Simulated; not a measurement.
# Sn: a sweep of the smearing

How much do the results for Sn depend on the smearing?

Program: an electronic-structure code. Level of theory: DFT, r2SCAN, all-electron LAPW, scalar-relativistic. These are calculated values, not measurements.

**1. The starting structure**

Symmetry: Fd-3m, No. 227, cubic system. Conventional cell: a = 6.570 Å, b = 6.570 Å, c = 6.570 Å, α = 90.00°, β = 90.00°, γ = 90.00°. Sn (site symmetry -43m) is surrounded by 4 Sn at 2.84 Å.

Coordinates:

```cif
data_structure
_symmetry_space_group_name_H-M 'Fd-3m:1'
_symmetry_Int_Tables_number 227
_cell_length_a 6.5700
_cell_length_b 6.5700
_cell_length_c 6.5700
_cell_angle_alpha 90.000
_cell_angle_beta 90.000
_cell_angle_gamma 90.000
_cell_volume 283.59
loop_
_atom_site_label
_atom_site_type_symbol
_atom_site_symmetry_multiplicity
_atom_site_Wyckoff_symbol
_atom_site_fract_x
_atom_site_fract_y
_atom_site_fract_z
_atom_site_occupancy
Sn1 Sn 8 a 0.50000 0.00000 0.50000 1
```

The file gives the conventional cell by its symmetry; the runs use the cell typed in the input.

Structure from a Materials Project entry, not relaxed further.

Atoms are numbered in the order of the input: Sn1, Sn2.

**2. With Fermi–Dirac smearing of 0.01 eV**

File input.yaml:

```yaml
crystal:
  lattice:
    - [0.0, 3.284986997, 3.284986997]
    - [3.284986997, 0.0, 3.284986997]
    - [3.284986997, 3.284986997, 0.0]
  atoms:
    - { symbol: Sn, position: [0.5, 0.5, 0.5] }
    - { symbol: Sn, position: [0.75, 0.75, 0.75] }
kpoints:
  mp_grid: { grid: [9, 9, 9] }
scf:
  occupations: { method: fermi_dirac, width: 0.01 }
hamiltonian:
  xc: r2scan
  pseudopotentials: { kind: all_electron, lapw: { basis_error: 0.001 } }
output:
  forces: true
  stress: true
  eigenvalues: true
```

What it wrote (excerpt; [...] marks lines left out):

```text
LAPW: plane waves up to 8.048 Å⁻¹, error target 1.0e-3 eV per atom; small_component_spin mean_spin; Sn in spheres of 1.422 Å, 22 of its electrons in bands, Dirac shells []
[...]
Pseudopotentials: kind: all_electron
Pseudopotential: Sn, LAPW, valence charge 22, Koelling and Harmon's equation, gaussian nucleus
Functional definition: r2SCAN
[...]
Crystal: 2 atoms, lattice volume = 70.898 Å³
Basis set: ecut = 246.77880001169416 eV, 609 PW (Γ), exchange–correlation at level 3
Bands: 27, of which v1, the nominal top of the filled ones, is band 22 counted from 1 (21 counted from 0)
Symmetry: 48 space group operations
Space group: Fd-3m (ITA 227), of the structure as read, at distance tolerance 4.1e-5 Å
k-points: 35 of 729
[...]
SCF iter   1: F=—  HF=-336225.602395 eV  |F-HF|=—  |Δ(HF+E_count)|=         —  Δρ=1.76e-2  dr2=2.85e-1  dr2_τ=3.38e-3  ethr=6.45e-4  ⟨swp⟩=2.9  Hψ=6059  notcnv=0
[...]
the basis was enlarged: its passes take 517.5 KiB over the memory plan, 1 of 1 planned eigensolver slots
[...]
SCF iter   7: F=-336225.660320 eV  HF=-336225.660320 eV  |F-HF|=1.34e-9  |Δ(HF+E_count)|=   3.19e-7  Δρ=1.83e-6  dr2=3.57e-9  dr2_τ=6.48e-10  ethr=1.61e-10  ⟨swp⟩=3.0  Hψ=2769  notcnv=0
[...]
SCF converged after 7 iterations
Free energy (F): -336225.660320 eV
[...]
E sigma→0 (E₀):  -336225.660293 eV
Entropy (-TS):   -0.000054 eV (-0.027 meV/atom)
Fermi energy:    9.573067 eV
[...]
--- Forces (eV/Å), atoms counted from 1 ---
  atom   1  Sn    -0.00000000    -0.00000000    -0.00000000
  atom   2  Sn    -0.00000000    -0.00000000    -0.00000000
[...]
--- Stress (GPa, compression-positive) ---
       -0.071315       0.000000       0.000000
        0.000000      -0.071315      -0.000000
        0.000000      -0.000000      -0.071315
  P = ⅓ Tr σ = -0.0713 GPa (-0.713 kbar)
--- Band table (eV; the first three rows and the last of 35) ---
[...]
```

Wall time 11 s (1 thread, shared host).

Read from it: pressure -0.07 GPa; no gap.

**3. With Fermi–Dirac smearing of 0.28 eV**

input.yaml, as its differences from that of step 2:

```diff
@@ -11,3 +11,3 @@
 scf:
-  occupations: { method: fermi_dirac, width: 0.01 }
+  occupations: { method: fermi_dirac, width: 0.28 }
 hamiltonian:
```

What it wrote (excerpt; [...] marks lines left out):

```text
LAPW: plane waves up to 8.048 Å⁻¹, error target 1.0e-3 eV per atom; small_component_spin mean_spin; Sn in spheres of 1.422 Å, 22 of its electrons in bands, Dirac shells []
band count auto-derived: 29 (N_el = 44.0; filled up to band 22; 27 by the electrons, moments and atoms)
[...]
Pseudopotentials: kind: all_electron
Pseudopotential: Sn, LAPW, valence charge 22, Koelling and Harmon's equation, gaussian nucleus
Functional definition: r2SCAN
[...]
Crystal: 2 atoms, lattice volume = 70.898 Å³
Basis set: ecut = 246.77880001169416 eV, 609 PW (Γ), exchange–correlation at level 3
Bands: 29, of which v1, the nominal top of the filled ones, is band 22 counted from 1 (21 counted from 0)
Symmetry: 48 space group operations
Space group: Fd-3m (ITA 227), of the structure as read, at distance tolerance 4.1e-5 Å
k-points: 35 of 729
[...]
SCF iter   1: F=—  HF=-336225.632135 eV  |F-HF|=—  |Δ(HF+E_count)|=         —  Δρ=1.72e-2  dr2=2.71e-1  dr2_τ=3.10e-3  ethr=6.14e-4  ⟨swp⟩=2.9  Hψ=6501  notcnv=0
[...]
the basis was enlarged: its passes take 517.5 KiB over the memory plan, 1 of 1 planned eigensolver slots
[...]
SCF iter   8: F=-336225.688558 eV  HF=-336225.688557 eV  |F-HF|=1.36e-7  |Δ(HF+E_count)|=   3.01e-6  Δρ=1.09e-5  dr2=5.50e-8  dr2_τ=7.75e-10  ethr=2.05e-9  ⟨swp⟩=3.0  Hψ=2943  notcnv=0
[...]
SCF converged after 8 iterations
Free energy (F): -336225.688558 eV
[...]
E sigma→0 (E₀):  -336225.647147 eV
Entropy (-TS):   -0.082821 eV (-41.411 meV/atom)
Fermi energy:    9.602076 eV
[...]
--- Forces (eV/Å), atoms counted from 1 ---
  atom   1  Sn    -0.00000000    -0.00000000    -0.00000000
  atom   2  Sn    -0.00000000    -0.00000000    -0.00000000
[...]
--- Stress (GPa, compression-positive) ---
        0.176113      -0.000000       0.000000
       -0.000000       0.176113       0.000000
        0.000000       0.000000       0.176113
  P = ⅓ Tr σ = 0.1761 GPa (1.761 kbar)
--- Band table (eV; the first three rows and the last of 35) ---
[...]
```

Run time: 14 s. Hardware: 1 thread, shared host.

In short: pressure 0.18 GPa; no gap.

**4. With Gaussian smearing of 0.2 eV**

input.yaml, as its differences from that of step 3:

```diff
@@ -11,3 +11,3 @@
 scf:
-  occupations: { method: fermi_dirac, width: 0.28 }
+  occupations: { method: gaussian, width: 0.2 }
 hamiltonian:
```

What it wrote (excerpt; [...] marks lines left out):

```text
LAPW: plane waves up to 8.048 Å⁻¹, error target 1.0e-3 eV per atom; small_component_spin mean_spin; Sn in spheres of 1.422 Å, 22 of its electrons in bands, Dirac shells []
[...]
Pseudopotentials: kind: all_electron
Pseudopotential: Sn, LAPW, valence charge 22, Koelling and Harmon's equation, gaussian nucleus
Functional definition: r2SCAN
[...]
Crystal: 2 atoms, lattice volume = 70.898 Å³
Basis set: ecut = 246.77880001169416 eV, 609 PW (Γ), exchange–correlation at level 3
Bands: 27, of which v1, the nominal top of the filled ones, is band 22 counted from 1 (21 counted from 0)
Symmetry: 48 space group operations
Space group: Fd-3m (ITA 227), of the structure as read, at distance tolerance 4.1e-5 Å
k-points: 35 of 729
[...]
SCF iter   1: F=—  HF=-336225.603905 eV  |F-HF|=—  |Δ(HF+E_count)|=         —  Δρ=1.76e-2  dr2=2.83e-1  dr2_τ=3.33e-3  ethr=6.39e-4  ⟨swp⟩=2.9  Hψ=6061  notcnv=0
[...]
the basis was enlarged: its passes take 517.5 KiB over the memory plan, 1 of 1 planned eigensolver slots
[...]
SCF iter   6: F=-336225.661500 eV  HF=-336225.661500 eV  |F-HF|=1.11e-8  |Δ(HF+E_count)|=   4.11e-6  Δρ=2.87e-6  dr2=1.06e-8  dr2_τ=4.01e-8  ethr=5.12e-9  ⟨swp⟩=3.0  Hψ=2773  notcnv=0
[...]
SCF converged after 6 iterations
Free energy (F): -336225.661500 eV
[...]
E sigma→0 (E₀):  -336225.660063 eV
Entropy (-TS):   -0.002875 eV (-1.437 meV/atom)
Fermi energy:    9.544588 eV
[...]
--- Forces (eV/Å), atoms counted from 1 ---
  atom   1  Sn    -0.00000000     0.00000000     0.00000000
  atom   2  Sn     0.00000000     0.00000000     0.00000000
[...]
--- Stress (GPa, compression-positive) ---
       -0.038639       0.000000       0.000000
        0.000000      -0.038639      -0.000000
        0.000000      -0.000000      -0.038639
  P = ⅓ Tr σ = -0.0386 GPa (-0.386 kbar)
--- Band table (eV; the first three rows and the last of 35) ---
[...]
```

Wall time 12 s (1 thread, shared host).

Read from it: pressure -0.04 GPa; no gap.

**5. With cold smearing of 0.15 eV**

input.yaml, as its differences from that of step 4:

```diff
@@ -11,3 +11,3 @@
 scf:
-  occupations: { method: gaussian, width: 0.2 }
+  occupations: { method: cold, width: 0.15 }
 hamiltonian:
```

What it wrote (excerpt; [...] marks lines left out):

```text
LAPW: plane waves up to 8.048 Å⁻¹, error target 1.0e-3 eV per atom; small_component_spin mean_spin; Sn in spheres of 1.422 Å, 22 of its electrons in bands, Dirac shells []
[...]
Pseudopotentials: kind: all_electron
Pseudopotential: Sn, LAPW, valence charge 22, Koelling and Harmon's equation, gaussian nucleus
Functional definition: r2SCAN
[...]
Crystal: 2 atoms, lattice volume = 70.898 Å³
Basis set: ecut = 246.77880001169416 eV, 609 PW (Γ), exchange–correlation at level 3
Bands: 27, of which v1, the nominal top of the filled ones, is band 22 counted from 1 (21 counted from 0)
Symmetry: 48 space group operations
Space group: Fd-3m (ITA 227), of the structure as read, at distance tolerance 4.1e-5 Å
k-points: 35 of 729
[...]
SCF iter   1: F=—  HF=-336225.602036 eV  |F-HF|=—  |Δ(HF+E_count)|=         —  Δρ=1.76e-2  dr2=2.85e-1  dr2_τ=3.39e-3  ethr=6.45e-4  ⟨swp⟩=2.9  Hψ=6059  notcnv=0
[...]
Free energy (F): -336225.659927 eV
[...]
E sigma→0 (E₀):  -336225.660366 eV
Entropy (-TS):   0.001317 eV (0.658 meV/atom)
Fermi energy:    9.486168 eV
Step filling:    the computed levels leave a gap of 0.0000 eV = 0.0 smearing widths at the electron count; against every level under it full and every level over it empty, smearing changes F+E_penalty+E_count by +0.340 meV and its σ→0 estimate by -0.099 meV
[...]
--- Forces (eV/Å), atoms counted from 1 ---
  atom   1  Sn     0.00000000    -0.00000000    -0.00000000
  atom   2  Sn     0.00000000     0.00000000    -0.00000000
[...]
--- Stress (GPa, compression-positive) ---
       -0.071966      -0.000000       0.000000
       -0.000000      -0.071966       0.000000
        0.000000       0.000000      -0.071966
  P = ⅓ Tr σ = -0.0720 GPa (-0.720 kbar)
--- Band table (eV; the first three rows and the last of 35) ---
[...]
```

Wall time 11 s (1 thread, shared host).

This run gives: pressure -0.07 GPa; no gap.

**6. With tetrahedron filling**

input.yaml, as its differences from that of step 5:

```diff
@@ -11,3 +11,3 @@
 scf:
-  occupations: { method: cold, width: 0.15 }
+  occupations: { method: tetrahedron }
 hamiltonian:
```

What it wrote (excerpt; [...] marks lines left out):

```text
Warning: output.forces, output.stress, relax.cell or npt_langevin: where a Kohn–Sham band that disperses or a degenerate level is filled in part under the method tetrahedron, the forces or the stress that this run publishes need not agree with its energy (scf.occupations.method in the [...]
LAPW: plane waves up to 8.048 Å⁻¹, error target 1.0e-3 eV per atom; small_component_spin mean_spin; Sn in spheres of 1.422 Å, 22 of its electrons in bands, Dirac shells []
[...]
Pseudopotentials: kind: all_electron
Pseudopotential: Sn, LAPW, valence charge 22, Koelling and Harmon's equation, gaussian nucleus
Functional definition: r2SCAN
[...]
davidson cushion auto → on  (no smearing: the cushion is to keep the highest requested band from converging to the state above it; pin scf.eigensolver.cushion to override)
Crystal: 2 atoms, lattice volume = 70.898 Å³
Basis set: ecut = 246.77880001169416 eV, 609 PW (Γ), exchange–correlation at level 3
[...]
the basis was enlarged: its passes take 517.5 KiB over the memory plan, 1 of 1 planned eigensolver slots
[...]
SCF iter   8: F=-336225.660267 eV  HF=-336225.660267 eV  |F-HF|=1.45e-7  |Δ(HF+E_count)|=   3.21e-6  Δρ=1.12e-5  dr2=5.77e-8  dr2_τ=1.27e-9  ethr=2.13e-9  ⟨swp⟩=3.9  Hψ=3181  notcnv=0
[...]
SCF converged after 8 iterations
Stability not checked: this state was not tested for a lower state beside it, because cold or Methfessel-Paxton smearing, or corrected tetrahedra, fill the levels in a way that the test cannot read (fill_not_monotonic; see scf.lower_state_search)
Free energy (F): -336225.660267 eV
[...]
E sigma→0 (E₀):  -336225.660267 eV
Fermi energy:    9.566230 eV
[...]
--- Forces (eV/Å), atoms counted from 1 ---
  atom   1  Sn     0.00000000    -0.00000000     0.00000000
  atom   2  Sn     0.00000000    -0.00000000    -0.00000000
[...]
--- Stress (GPa, compression-positive) ---
       -0.071528       0.000000       0.000000
        0.000000      -0.071528       0.000000
        0.000000       0.000000      -0.071528
  P = ⅓ Tr σ = -0.0715 GPa (-0.715 kbar)
--- Band table (eV; the first three rows and the last of 35) ---
[...]
```

Wall time 12 s (1 thread, shared host).

**7. The sweep in one table**

| smearing | energy from the first row (meV/atom) | SCF cycles, all passes | time |
| --- | --- | --- | --- |
| Fermi–Dirac smearing of 0.01 eV | 0.00 | 7 | 11 s |
| Fermi–Dirac smearing of 0.28 eV | 6.57 | 8 | 14 s |
| Gaussian smearing of 0.2 eV | 0.11 | 6 | 12 s |
| cold smearing of 0.15 eV | -0.04 | 6 | 11 s |
| tetrahedron filling | 0.01 | 8 | 12 s |

Energies are those extrapolated to zero smearing.

**8. What came out**

| quantity | value |
| --- | --- |
| largest change of energy from «Fermi–Dirac smearing of 0.01 eV» (zero smearing) | 6.6 meV/atom (Fermi–Dirac smearing of 0.28 eV) |
| pressure, lowest to highest (LAPW) | -0.07 to 0.18 GPa |

Across the runs the energy spans 6.6 meV/atom. The pressure spans 0.25 GPa (LAPW, the tetrahedron run left out, since its derivatives are unreliable).
